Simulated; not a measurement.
Input and command of a calculation (plane waves; scalar-relativistic PAW potentials unless the input names others):

```yaml
crystal:
  lattice:
    - [0.0, 1.9808142351, 1.9808142351]
    - [1.9808142351, 0.0, 1.9808142351]
    - [1.9808142351, 1.9808142351, 0.0]
  atoms:
    - { symbol: Mo, position: [0.0, 0.0, 0.0] }
basis:
  ecutwfc: 420
kpoints:
  mp_grid: { grid: [1, 1, 1] }
hamiltonian:
  xc: pbe
scf:
  occupations: { method: gaussian, width: 0.1 }
  max_iter: 100
output:
  forces: true
  eigenvalues: true
  stress: true
```

```bash
dft run input.yaml --threads 1 --pin off --max-ram 2560MiB --backend cpu --events-out ev --progress --plain --runs-dir out
```

Abridged log:
```
Pseudopotentials: kind: paw
Pseudopotential: Mo, paw, valence charge 14, recommended cutoff 420 eV (normal)
Functional definition: PBE
Crystal: 1 atom, lattice volume = 15.544 Å³
Basis set: ecut = 420 eV, 307 PW (Γ), exchange–correlation on 40×40×40 points (8 copies of the dense FFT grid, shifted against one another)
Bands: 11, of which v1, the nominal top of the filled ones, is band 7 counted from 1 (6 counted from 0)
Symmetry: 48 space group operations
Space group: Fm-3m (ITA 225), of the structure as read, at distance tolerance 2.5e-5 Å
k-points: 1
Initial density: superposition of atomic densities (neutral atoms: chi_scale 0, normalization atom), corrected by the library's trained network
Initial wavefunctions: pseudopotential atomic-orbital guess
Functional: x = pbe(κ = 0.804, μ = 0.21951497), c = pbe(β = 0.06672455)
SCF iter   1: F=—  HF=-4955.041481 eV  |F-HF|=—  |Δ(HF+E_count)|=         —  Δρ=1.12e-1  dr2=7.24e-1  ethr=1.77e-3  ⟨swp⟩=4.0  Hψ=61  notcnv=0
SCF iter   2: F=—  HF=-4954.924774 eV  |F-HF|=—  |Δ(HF+E_count)|=   1.17e-1  Δρ=5.07e-2  dr2=1.11e-1  ethr=1.77e-3  ⟨swp⟩=2.0  Hψ=28  notcnv=0
SCF iter   3: F=—  HF=-4954.943050 eV  |F-HF|=—  |Δ(HF+E_count)|=   1.83e-2  Δρ=8.60e-3  dr2=2.90e-3  ethr=7.92e-4  ⟨swp⟩=2.0  Hψ=14  notcnv=0
SCF iter   4: F=—  HF=-4954.944383 eV  |F-HF|=—  |Δ(HF+E_count)|=   1.33e-3  Δρ=5.00e-4  dr2=1.54e-5  ethr=2.07e-5  ⟨swp⟩=1.0  Hψ=11  notcnv=0
SCF iter   5: F=—  HF=-4954.944396 eV  |F-HF|=—  |Δ(HF+E_count)|=   1.24e-5  Δρ=7.82e-5  dr2=4.53e-7  ethr=1.10e-7  ⟨swp⟩=2.0  Hψ=18  notcnv=0
SCF iter   6: F=-4954.944396 eV  HF=-4954.944396 eV  |F-HF|=3.56e-10  |Δ(HF+E_count)|=   2.51e-9  Δρ=3.75e-6  dr2=7.63e-10  ethr=7.14e-10  ⟨swp⟩=5.0  Hψ=53  notcnv=0
SCF 1 converged in 6 iterations: F = -4954.944396 eV  dr2 = 7.63e-10
SCF converged after 6 iterations
Free energy (F): -4954.944396 eV
Harris-Foulkes:  -4954.944396 eV  (|F-HF|=3.56e-10)
Internal energy: -4954.790134 eV  (E = F + TS)
E sigma→0 (E₀):  -4954.867265 eV
Entropy (-TS):   -0.154262 eV (-154.262 meV/atom)
Fermi energy:    20.554160 eV
--- Forces (eV/Å), atoms counted from 1 ---
  atom   1  Mo     0.00000000     0.00000000     0.00000000
--- Stress (GPa, compression-positive) ---
      146.255701       0.000000       0.000000
        0.000000     146.255701       0.000000
        0.000000       0.000000     146.255701
  P = ⅓ Tr σ = 146.2557 GPa (1462.557 kbar)
```

Q: What is wrong with this input?

A: The fault is one k-point for a small cell (kpoints.mp_grid.grid: [18, 18, 18] → [1, 1, 1], the first being the value of the sound run). Setting it back cures it. The run converged all the same, with an energy at zero smearing 720 meV/atom above the reference's, pressure 146.26 GPa, largest force 0.000 eV/Å, no gap on the mesh, so convergence alone doesn't show that an input is right. A reference run from the same start on usual settings converged with pressure 7.79 GPa, largest force 0.000 eV/Å, no gap on the mesh.

Time: 0.26 s on 1 thread of Intel(R) Xeon(R) Platinum 8488C (Sapphire Rapids), with other jobs on the host, peak memory 0.29 GiB.